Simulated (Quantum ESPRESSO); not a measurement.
A run of Quantum ESPRESSO 7.5 is set up as follows.

The input pw.in:

```
&CONTROL
  calculation = 'scf'
  prefix = 'pwscf'
  outdir = './tmp'
  pseudo_dir = './pseudo'
  tprnfor = .true.
  tstress = .true.
  disk_io = 'nowf'
/
&SYSTEM
  ibrav = 0
  nat = 2
  ntyp = 2
  ecutwfc = 45
  ecutrho = 360
  nbnd = 23
  occupations = 'smearing'
  smearing = 'fd'
  degauss = 0.00367493
  nspin = 2
  starting_magnetization(1) = 0.1538
  starting_magnetization(2) = -0.1538
/
&ELECTRONS
  conv_thr = 4d-10
  electron_maxstep = 120
  mixing_beta = 0.3
/
ATOMIC_SPECIES
V1    50.9415 v_pbesol_v1.4.uspp.F.UPF
V2    50.9415 v_pbesol_v1.4.uspp.F.UPF
CELL_PARAMETERS bohr
   4.9214026021    0.0000000000    0.0000000000
  -2.4607013009    4.2620596755    0.0000000000
   0.0000000000    0.0000000000    8.9258114346
ATOMIC_POSITIONS bohr
V1    -0.0000000002    2.8413731172    2.2314528586
V2     2.4607013013    1.4206865584    6.6943585759
K_POINTS automatic
12 12 6 0 0 0
HUBBARD {ortho-atomic}
U V1-3d 5.0
U V2-3d 5.0
```

Potentials or basis: GBRV 1.5 PBEsol.

The run is started by

```bash
$ OMP_NUM_THREADS=1 mpirun -n 2 pw.x -nk 2 -in pw.in > pw.out
```

Predict the absolute moment.

7.06 μB per cell.

Predict the net moment.

0.00 μB per cell.

Estimate the site moments.

V +2.96, -2.96 μB.

What does it give for the pressure?

44.6 GPa.

Stress tensor (GPa, compression positive):
```
58.05  0.00  0.00
 0.00 58.05  0.00
 0.00  0.00 17.80
```

Caveat: the pressure on the cell as given is tens of GPa; the U is typed as a test and isn't derived for this compound. The state reached can hang on the start; a lower one may exist.

Timing: the PBEsol+U single point behind this (2 atoms in its input) took 23 s (wall time) on 2 MPI ranks of Intel Xeon 6975P-C (Granite Rapids). The host was shared with other jobs, which can slow a run.
